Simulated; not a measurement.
## VSe2: a prediction, then the measurements

Theory: DFT PBE+D3(BJ), scalar-relativistic, plane waves, PAW.

Plane waves to 420 eV, a k mesh through Γ of 12×12×8 on the computed 3-atom cell and Gaussian smearing (0.10 eV); collinear spin from starting moments 0.48 0 0 μB.

Relaxed structure, symmetry kept:

```xyz
3
Lattice="3.2977 0.0000 0.0000 -1.6489 2.8559 0.0000 0.0000 0.0000 5.9823" Properties=species:S:1:pos:R:3 pbc="T T T"
V     0.0000    0.0000    0.0000
Se    0.0000    1.9039    1.5720
Se    1.6489    0.9520    4.4103
```

```
Space group                                                 : P-3m1 (No. 164)
Volume per atom                                             : 18.78 Å³
Kohn–Sham band gap                                          : none (metal)
Density of states at the Fermi level                        : 1.92 states/eV per cell
Löwdin character within 0.5 eV of the Fermi level           : V 3d 75 %, Se 4p 22 %
Bader charges (e)                                           : V (1 in the cell) 1.25, Se (2 in the cell) -0.63
Total moment                                                : 0.46 μB per cell
Site moments (μB; atoms counted from 1 over the whole cell) : V (atom 1) 0.44
```

Moments started parallel, and an antiferromagnetic order may lie lower.

Only this magnetic start was tried.

**Measured values to compare with.**

“Signatures of the Kondo effect in VSe2”, 2017, arxiv:1709.00594 reports, for a powder of VSe2 at 300 K: lattice constant a 3.35844 ± 0.00003 Å.

From “Signatures of the Kondo effect in VSe2”, 2017, pmc:5591204, for a powder of VSe2 at 300 K: lattice constant c 6.10141 ± 0.00005 Å.

Measured lattice constant a of VSe2: 3.35844 Å (300 K; powder; the paper above). This calculation gives 3.298 Å (-1.8 %). 2 values of this kind are on record (3.356 to 3.35844 Å); this one was drawn at random among those near their median, those with a stated uncertainty first. Measured lattice constant c of VSe2: 6.10141 Å (300 K; powder; the paper above). This calculation gives 5.982 Å (-2.0 %). 3 values of this kind are on record (6.101 to 6.104 Å); this one was drawn at random among those near their median, those with a stated uncertainty first. The calculation is for 0 K without zero-point motion. The calculated magnetic order may not be the real one, and cell, gap and energy hang on it, so these differences aren't the functional's alone.

Timing: a run of the calculation behind this (3 atoms in its input, 2 SCF iterations) took 70 s of wall time on one thread of Arm Neoverse V1. The command was `dft run input.yaml --threads 1 --pin off --max-ram 2560MiB --backend cpu --events-out ev --progress --plain --runs-dir out`. The host was shared, and the program was a development build.
